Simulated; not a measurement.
NiI2:

```
I Ni
1.0
     1.94600    1.12352    6.54467
    -1.94600    1.12352    6.54467
     0.00000   -2.24705    6.54467
I Ni
2 1
Direct
  0.75000 0.75000 0.75000
  0.25000 0.25000 0.25000
  0.00000 0.00000 0.00000
```

Base run:

- Program: an electronic-structure code
- Functional: PBEsol
- Potentials or basis: built-in PAW
- Cutoff: 420 eV (not typed: the program's choice for these potentials)
- k mesh: 8 × 8 × 8
- Occupations: fermi-dirac, width 0.05 eV
- Spin: collinear spin, ferromagnetic start
- Starting moments: [0.0, 0.0, 1.0] μB
- Hubbard terms: Ni d U = 5 eV

Its results: band gap on the k mesh 0.69 eV, indirect (least direct gap 1.07 eV); pressure -1.6 GPa; net moment 2.00 μB per cell; site moments I +0.17; Ni +1.46 μB; largest force 0.758 eV/Å.

Problem. After a change of settings the same cell gave: band gap on the k mesh 0.52 eV, indirect (least direct gap 0.90 eV); pressure -2.0 GPa; net moment 2.00 μB per cell; site moments I +0.19; Ni +1.41 μB; largest force 0.815 eV/Å. Which change was it?
A. hubbard terms from Ni d U = 5 eV to Ni d U = 4 eV
B. hubbard terms from Ni d U = 5 eV to none; hubbard projectors from ortho-atomic (the default) to none
C. hubbard terms from Ni d U = 5 eV to Ni d U = 6 eV

Solution. A.

Caveats: the magnetic or orbital state may not be the lowest; spin-orbit coupling is left out, which moves the levels of the heavy elements; the PAW data sets come from PBE, with cores solved anew for the run's functional, which leaves a small shift of forces and pressure; the density of states is complete only up to the lowest level of the last band computed.

Run times: 8 timed runs behind this (inputs of 3 atoms) took 39 to 99 s of wall time each (median 47 s), on 2 threads of Arm Neoverse V1. Launch command: `dft run input.yaml --threads 2 --pin off --max-ram 5632MiB --backend cpu --events-out ev --progress --plain --runs-dir out`. The hosts were shared, and the program was a development build.
